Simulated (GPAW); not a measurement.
Runs of GPAW 26.7.0 on I. Symmetry: Fmmm, No. 69, orthorhombic system. Conventional cell: a = 4.384 Å, b = 4.731 Å, c = 7.820 Å, α = 90.00°, β = 90.00°, γ = 90.00°. Around I (site symmetry mmm) lie 4 I at 3.23 Å. 

```csv
task,level,potentials or basis,spin,cell,optimizer,fmax,max steps,band path,band points,gap on the mesh (eV),pressure (GPa),relaxed volume (Å³/atom)
relaxation of cell and atoms,PBEsol,"PAW data sets generated in the run's folder for this functional, pw",off,relaxed,BFGS,0.02 eV/Å,40,-,-,none,0.0,38.06
band structure,LDA,"the program's PAW data sets (release 1.2.1) made for this functional, pw","SOC, no magnetisation",as given,-,-,-,"GYCDXGZD1HC,C1Z,XH1,HY,LG",80,-,(a),-
relaxation of cell and atoms,M06-L,"GPAW PAW data sets (gpaw-data 1.2.1), pw",off,relaxed,LBFGS,0.02 eV/Å,60,-,-,none,0.0,40.07
relaxation of cell and atoms,BLYP+D3,"PAW data sets generated in the run's folder for this functional, pw",off,relaxed to 20 GPa,LBFGS,0.01 eV/Å,40,-,-,none,20.0,-
```

Alike in all rows: k mesh 7 × 7 × 7; cutoff (eV) 600; smearing fermi-dirac 0.05 eV.

**Question.** Fill in the values left out.

**Answer.** (a) -2.1.

Caveats: the real-space grid changes only in steps as the cell moves (some runs); an odd number of electrons without spin polarisation forces a metal (some runs); a magnetic or distorted state may lie lower (some runs); spin-orbit coupling was added after a scalar SCF, so levels and gaps hold it while energy, forces, pressure and moments don't (some runs); this program's spin-orbit splittings come out too wide for heavy elements (some runs); the PAW data sets were made with another functional, which shifts forces and pressure a little (some runs); the volume moved by over 15 % at a fixed basis, so the end points are rough (some runs).

A k mesh can miss the band edges, and rows without SOC leave out spin-orbit coupling on I.

A gap of «none» marks a metal or a gap under the smearing width.

Runs at the PBE level aren't shown here.

Wall time of the runs: LDA band structure, 52 s; BLYP+D3 cell relaxation, 1.8 min; PBEsol cell relaxation, 4.7 min; M06-L cell relaxation, 20 min. They ran on one thread of Arm Neoverse V1 or Intel Xeon 6975P-C (Granite Rapids). This isn't a like-for-like benchmark. The hosts were shared with other jobs, which can slow a run.
